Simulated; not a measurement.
## Ca (Fm-3m): elastic constants by finite strains

Computed with r²SCAN, all-electron LAPW, scalar-relativistic; not a measurement.

Cell and atoms were relaxed beforehand by PAW with this functional.

Launched as:

```sh
dft run input.yaml --threads 1 --pin off --max-ram 2560MiB --backend cpu --events-out ev --progress --plain --runs-dir out
```

Input:

```yaml
crystal:
  lattice:
    - [0.0, 2.7839477086, 2.7839477086]
    - [2.7839477086, 0.0, 2.7839477086]
    - [2.7839477086, 2.7839477086, 0.0]
  atoms:
    - { symbol: Ca, position: [0.0, 0.0, 0.0] }
kpoints:
  mp_grid: { grid: [18, 18, 18] }
scf:
  occupations: { method: fermi_dirac, width: 0.1 }
hamiltonian:
  xc: r2scan
  pseudopotentials: { kind: all_electron, lapw: { basis_error: 0.001 } }
elastic:
  mode: relaxed_ion
  stencil: two_point
  amplitude: 0.005
```

The program printed:

```
Warning: RAYON_NUM_THREADS=1 ignored (pool sized by the plan → 1); use --threads N
LAPW: plane waves up to 4.778 Å⁻¹, error target 1.0e-3 eV per atom; small_component_spin mean_spin; Ca in spheres of 1.909 Å, 10 of its electrons in bands, Dirac shells [] (how accurate: ...
Engine: dft, x86_64-unknown-linux-gnu
Pseudopotentials: kind: all_electron
Pseudopotential: Ca, LAPW, valence charge 10, lapw/all_electron/scalar/gaussian/Ca, Koelling and Harmon's equation, gaussian nucleus
Functional definition: r2SCAN
  parameter k0 = 0.174
  parameter k1 = 0.065
  parameter a1 = 4.9479
  exchange = r2scan_x(k0 = k0, k1 = k1, a1 = a1)
  correlation = r2scan_c
Crystal: 1 atoms, lattice volume = 43.153 Å³
Basis set: ecut = 86.96897101600706 eV, 65 PW (Γ), exchange–correlation at level 3
Bands: 9, of which v1, the nominal top of the filled ones, is band 5 counted from 1 (4 counted from 0)
Symmetry: 48 space group operations
Space group: Fm-3m (ITA 225), of the structure as read, at distance tolerance 3.5e-5 Å
k-points: 195 of 5832
Non-local potential: Ca, projectors of the file, none
Initial density: superposition of atomic densities (chi_scale 0.1, normalization cell)
Initial wavefunctions: plane waves of lowest kinetic energy (no species holds an atomic orbital)
Functional: x = r2scan, c = r2scan; τ floored in thin density (d = 2e-4 eV/Å³)
iter 1 solved again at ethr=1.60e-4 eV; its pass at ethr=1.00e-1 eV (dr2=1.60e-2 eV) is discarded
SCF iter   1: F=—  HF=-18519.681565 eV  |F-HF|=—  |Δ(HF+E_count)|=         —  Δρ=4.43e-3  dr2=1.59e-2  dr2_τ=2.18e-3  ethr=1.60e-4  ⟨swp⟩=3.1  Hψ=13798  notcnv=0
preconditioner: auto → none  [metal: Δε(μ)=0.011 eV  Ē_g=3.904 eV  σ=0.100 eV  W_gap=0.03  n_scr=8 (ndim 8)  ℏωp=8.0 eV  f_vac=0.000  D(μ)=1.11/eV (n_scr^D=8)  sad-step TF]
SCF iter   2: F=—  HF=-18519.728298 eV  |F-HF|=—  |Δ(HF+E_count)|=   4.67e-2  Δρ=3.60e-3  dr2=1.10e-2  dr2_τ=8.66e-5  ethr=1.59e-4  ⟨swp⟩=2.0  Hψ=5601  notcnv=0
[... 84 lines left out ...]
--- Forces (eV/Å), atoms counted from 1 ---
  atom   1  Ca    -0.00000000     0.00000000     0.00000000
  max |Σ_I F_I| component: 5.34e-32 eV/Å
--- Stress (GPa, compression-positive) ---
       -0.003075       0.000000       0.000000
        0.000000      -0.003075       0.000000
        0.000000       0.000000      -0.003075
  P = ⅓ Tr σ = -0.0031 GPa (-0.031 kbar)
--- Elastic constants: 2 strain directions × 2 members + reference (group order 48) ---
  dense FFT box of the reference and of every strained cell: 12×12×12
  strains applied: 11, 23; error gains: componentwise 1.00 (the most a stress slope's error grows in a printed constant), spectral 1.73 (1 for all six strains in a standard setting)
  C = ∂σ_k/∂η_j (tension-positive GPa; Voigt order 11 22 33 23 13 12):
        22.555     15.613     15.613      0.000     -0.000     -0.000
        15.613     22.555     15.613     -0.000      0.000      0.000
        15.613     15.613     22.555     -0.000      0.000      0.000
        -0.000      0.000      0.000     17.462      0.000      0.000
         0.000     -0.000      0.000     -0.000     17.462     -0.000
         0.000     -0.000     -0.000      0.000     -0.000     17.462
  reference stress σ⁰ (GPa):      0.003      0.003      0.003      0.000     -0.000      0.000
  no Pulay correction (none for the plane-wave cutoff is built on LAPW): the batch's stresses and constants are at fixed plane waves
  C* (energy form; C + prestress term) asymmetry max|C*_kj − C*_jk| = 1.776e-15 GPa — a small one proves nothing (zero by symmetry where the batch's group is 432, −43m or m−3m); a large one is finite-difference/SCF noise where ...
  moduli (Voigt/Reuss/Hill, GPa): K = 17.93/17.93/17.93   G = 11.87/6.68/9.27   E = 23.73   ν = 0.279
  mechanically stable: yes (min eigenvalue of sym C = 6.94 GPa)
  where every solve meets its electron count the energy-path curvature estimates C_jj along a normal strain and C_jj − ¼(σ⁰_aa + σ⁰_bb) along a shear (ab), closely only under elastic.basis: deformed
  strain η (Voigt 11):  stress-route row diagonal C_11 = 22.55 GPa, energy-path curvature d²(F+E_count)/dδ²/Ω₀ = 22.55 GPa
         δ    σ_11 (GPa)             F (eV)   n_scf  n_hpsi   n_pw
    -5.000e-3      -0.1101      -18519.7459720       6  134253     86   relax 0 steps, max|allowed force component| 0.00e0 eV/Å
     5.000e-3       0.1155      -18519.7459636       6  134451     86   relax 0 steps, max|allowed force component| 0.00e0 eV/Å
  strain η (Voigt 23):  stress-route row diagonal C_44 = 17.46 GPa, energy-path curvature d²(F+E_count)/dδ²/Ω₀ = 17.46 GPa
         δ    σ_23 (GPa)             F (eV)   n_scf  n_hpsi   n_pw
    -5.000e-3      -0.0873      -18519.7459849       6  242682     86   relax 0 steps, max|allowed force component| 0.00e0 eV/Å
     5.000e-3       0.0873      -18519.7459849       6  243250     86   relax 0 steps, max|allowed force component| 0.00e0 eV/Å
```

The calculation finished and met its thresholds.

Strained cells:

Elastic constants of a crystal by Kohn-Sham DFT: slopes of the stress over finite engineering strains of the given cell, Voigt indices, Cartesian axes as in the input; stress of each strained cell less that at rest, tension positive.

| strain component | strain | stress xx (GPa) | stress yy (GPa) | stress zz (GPa) | stress yz (GPa) | stress xz (GPa) | stress xy (GPa) | relaxation steps |
| --- | --- | --- | --- | --- | --- | --- | --- | --- |
| xx | -0.005 | -0.1132 | -0.0793 | -0.0793 | 0 | 0 | 0 | 0 |
| xx | 0.005 | 0.1124 | 0.0768 | 0.0768 | 0 | 0 | 0 | 0 |
| yz | -0.005 | 0.0003 | -0.0005 | -0.0005 | -0.0873 | 0 | 0 | 0 |
| yz | 0.005 | 0.0003 | -0.0005 | -0.0005 | 0.0873 | 0 | 0 | 0 |

**Elastic moduli**

Hill averages of a grain aggregate, Debye temperature from the mean sound speed over directions.

```
Bulk modulus                     : 17.93 GPa
Shear modulus                    : 9.275 GPa
Young modulus                    : 23.73 GPa
Poisson ratio                    : 0.2794
Bulk over shear modulus          : 1.933
Elastic anisotropy index         : 3.876
Least young modulus              : 9.781 GPa
Largest young modulus            : 39.55 GPa
Longitudinal sound speed         : 4432 m/s
Transverse sound speed           : 2452 m/s
Elastic debye temperature        : 220.7 K
Linear compressibility (x, y, z) : 18.59, 18.59, 18.59 1/TPa
Zener ratio                      : 5.031
Cauchy pressure                  : -1.85 GPa
```

### Elastic constants

```json
{"Pressure at rest": "-0.003 GPa", "Least elastic eigenvalue": "6.94 GPa", "Elastically stable": "yes"}
```

```tsv
index	elastic (GPa)
11	22.55
12	15.61
44	17.46
```

Caveats: responses of metals move with mesh and smearing.

Cost: 72 s on 1 thread of Intel(R) Xeon(R) Platinum 8488C (Sapphire Rapids) (shared host), peak memory 0.56 GiB.
